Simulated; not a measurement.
**ZnH₂O₂: axial (c/a) deformation path**

Computed with DFT LDA, scalar-relativistic, plane waves, PAW. Cutoff 420 eV, Γ-centred 12×12×8 k-points, Gaussian smearing of 0.05 eV. No spin polarisation. Energies are free energies at this smearing, counted from the undisturbed cell; pressure is positive in compression.

The starting cell (as given, not relaxed at this level; it stands at -8.6 GPa, and it needn't be the usual structure):

```xyz
5
Lattice="3.2393 0.0000 0.0000 -1.6197 2.8053 0.0000 0.0000 0.0000 4.5160" Properties=species:S:1:pos:R:3 pbc="T T T"
Zn    0.0000    0.0000    0.0000
H     1.6197    0.9351    2.4914
H     0.0000    1.8702    2.0246
O     1.6197    0.9351    3.4674
O     0.0000    1.8702    1.0486
```

The cell holds layers and no dispersion correction was added, so their binding is poorly described.

At fixed volume and fractional coordinates, lengths along (0.000, 0.000, 1.000) are scaled against those across it; ρ is that ratio over its starting value. At -9 GPa the given cell is far from its own equilibrium, so these figures belong to a strongly strained crystal.

```csv
ρ,ΔE (meV/atom),gap on the mesh (eV)
0.800,339.9,1.98
0.850,182.2,2.15
0.920,52.1,2.28
0.960,15.2,2.30
1.000,0.0,2.28
1.050,6.6,2.21
1.100,36.6,2.06
1.200,149.9,1.54
1.300,313.6,0.83
```

Timing: 9 of the runs behind this (LDA single point; inputs of 5 atoms) took 4.9 to 5.6 s of wall time each (median 5.1 s), on one thread (processor not recorded). The program was a development build.
